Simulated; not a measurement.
**ZnP2O6, one structure, two calculations**

Cell: a measured structure from the Crystallography Open Database (COD), its atoms then relaxed with PBE in this cell.

```cif
data_ZnP2O6
_symmetry_space_group_name_H-M 'C2/c'
_symmetry_Int_Tables_number 15
_cell_length_a 9.7340
_cell_length_b 8.8890
_cell_length_c 4.9630
_cell_angle_alpha 90.000
_cell_angle_beta 108.490
_cell_angle_gamma 90.000
loop_
_atom_site_label
_atom_site_type_symbol
_atom_site_symmetry_multiplicity
_atom_site_Wyckoff_symbol
_atom_site_fract_x
_atom_site_fract_y
_atom_site_fract_z
Zn Zn 4 e 0.5000 0.6182 0.7500
P P 8 f 0.7120 0.9094 0.7377
O7 O 8 f 0.3554 0.9899 0.5417
O11 O 8 f 0.8752 0.9257 0.8393
O15 O 8 f 0.6488 0.7554 0.6811
```

One atom of each set is listed; the run and its k-mesh use a cell of 18 atoms with edges of 6.59, 6.59, 4.96 Å.

First run. Level of theory: DFT, PBE, plane waves and PAW, scalar-relativistic, 420 eV cutoff, Γ-centred 4×4×5 k-points, Fermi–Dirac smearing 0.02 eV.

| site | V_zz (10²¹ V/m²) | η |
| --- | --- | --- |
| Zn | -2.27 | 0.16 |
| P | -6.88 | 0.33 |
| O7 | 14.08 | 0.36 |
| O11 | 9.37 | 0.53 |
| O15 | 10.06 | 0.17 |

Second run. The same atoms and settings, except that the cutoff is 550 eV.

(1) Given the first result, estimate the second.

Results:

(1) 

| site | V_zz | η | change of V_zz |
| --- | --- | --- | --- |
| Zn | -2.28 | 0.16 | -0.01 |
| P | -6.89 | 0.33 | -0.01 |
| O7 | 14.12 | 0.36 | +0.04 |
| O11 | 9.38 | 0.53 | +0.01 |
| O15 | 10.07 | 0.17 | +0.01 |

The largest change of V_zz is on O7, from 14.08 to 14.12.

At this cell the principal stresses reach 5 GPa in size with PBE, which can matter for small gradients.

Timing: of two timed runs behind this (inputs of 18 atoms), the shorter took 59 s of wall time and the longer 2.4 min, on one thread of Arm Neoverse V2. Launch command: `dft run input.yaml --threads 1 --pin off --max-ram 3072MiB --backend cpu --events-out ev --progress --plain --runs-dir out`. The hosts were shared, and the program was a development build.
